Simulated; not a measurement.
**TePtSe under changes of volume**

One of the cells (23.550 Å³/atom); the others are scaled copies at fixed shape and fractional positions:

```
Pt Te Se
1.0
     3.90767    0.00000    0.00000
    -1.95383    3.38414    0.00000
     0.00000    0.00000    5.34241
Pt Te Se
1 1 1
Direct
  0.33333 0.66667 0.99249
  0.00000 0.00000 0.25261
  0.66667 0.33333 0.75490
```

The cell comes from a database or a generator and needn't be the stable form of this composition.

| Item | Value |
| --- | --- |
| Program | unnamed code |
| Functional | r2SCAN |
| Potentials or basis | all-electron LAPW, scalar-relativistic |
| Cutoff | 273 eV (chosen from the basis error) |
| Basis error allowed | 0.002 eV/atom |
| k mesh | 8 × 8 × 5 |
| Occupations | fermi-dirac, width 0.05 eV |
| Spin | no spin polarisation |

| volume (Å³/atom) | energy over the lowest point (meV/atom) | pressure (GPa) | largest force (eV/Å) |
| --- | --- | --- | --- |
| 22.137 | 33.66 | 8.0 | 0.863 |
| 22.608 | 14.53 | 5.1 | 0.554 |
| 23.079 | 3.63 | 2.4 | 0.273 |
| 23.550 | 0.00 | 0.1 | 0.016 |
| 24.021 | ? | ? | ? |
| 24.492 | 11.38 | -3.8 | 0.433 |
| 24.962 | 25.03 | -5.4 | 0.628 |

Question: What does the run at 24.021 Å³/atom give?

Answer: Energy over the lowest point 2.82 meV/atom; pressure -2.0 GPa; largest force 0.219 eV/Å.

Worked out: A Birch-Murnaghan fit of order 3 (a polynomial in V^(-2/3)) to the other rows has its minimum at 23.57 Å³/atom with B0 = V·E''(V) = 109 GPa and B' = 4.9 at fixed shape and positions, which overstates the stiffness. It gives 2.82 meV/atom at 24.021 Å³/atom, against the run's 2.82, and -dE/dV = -2.0 GPa, against -2.0.

Energies are extrapolated to zero smearing.

Time and hardware: 7 timed runs behind this (r2SCAN single point; inputs of 3 atoms) took 36 to 43 s of wall time each (median 38 s), on 2 threads of Intel Xeon Platinum 8259CL (Skylake/Cascade Lake). Launch command: `dft run input.yaml --threads 2 --pin off --max-ram 8192MiB --backend cpu --events-out ev --progress --plain --runs-dir out`. The hosts were shared, so the times are rough. The program was a development build.
